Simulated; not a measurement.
## Notes on Cs2Pd3S4

```xyz
9
Lattice="3.1806 0.0000 5.3824 3.1819 -7.1091 0.0000 3.1831 0.0000 -5.3824" Properties=species:S:1:pos:R:3 pbc="T T T"
S     3.1528   -1.5214    1.8139
S     3.2109   -1.5214   -1.8139
S     6.3928   -5.5878   -1.8139
S     6.3347   -5.5878    1.8139
Cs    3.1819   -4.7916    0.0000
Cs    6.3637   -2.3176    0.0000
Pd    3.1819    0.0000    0.0000
Pd    1.5916    0.0000   -2.6912
Pd    1.5903    0.0000    2.6912
```

Single point with PBE, no spin polarisation. Cutoff 420 eV, PAW datasets, 5×5×5 Γ-centred k mesh, fermi-dirac filling (width 0.0604 eV).

Problem. Metal or insulator? Give the gap.

Solution. The gap is 1.30 eV, indirect (the least direct gap found is 1.36 eV).

Problem. Which orbitals make up the band edges?

Solution. Within 0.7 eV of the edges, the states project mainly on Pd d (56 %) and S p (41 %) below the gap and on S p (58 %) and Pd d (32 %) above it.

Problem. Is it stable against the elements?

Solution. -0.77 eV an atom against the elements' usual phases (free molecules for gases, crystals otherwise, with no correction for O₂ or N₂), so it is bound against them; other compounds may still compete. Relaxing would lower it.

Problem. What does the stress say?

Solution. The pressure is 0.6 GPa (compression positive), so with the atoms held at these fractions the cell would first expand.

Problem. Describe some of the short contacts.

Solution. S–Pd at 2.35 Å: least valence density 0.61 e/Å³ and ELF 0.39 there. Cs–S at 3.66 Å: least valence density 0.06 e/Å³ and ELF 0.04 there, a closed-shell (ionic or weak) contact. Cs–Pd at 3.89 Å: least valence density 0.05 e/Å³ and ELF 0.04 there. Both are smooth PAW fields, read partly inside the augmentation spheres.

Problem. Where is the largest force?

Solution. The largest is on S1 (and as large on other atoms): 0.24 eV/Å, components (0.24, 0.05, -0.03). It makes 124° with the line to a nearest neighbour, Pd9 at 2.35 Å.

Origin: a database entry at a rescaled volume.

Time and hardware: the run behind this (9 atoms in its input) took 63 s of wall time on one thread (processor not recorded). The program was a development build.
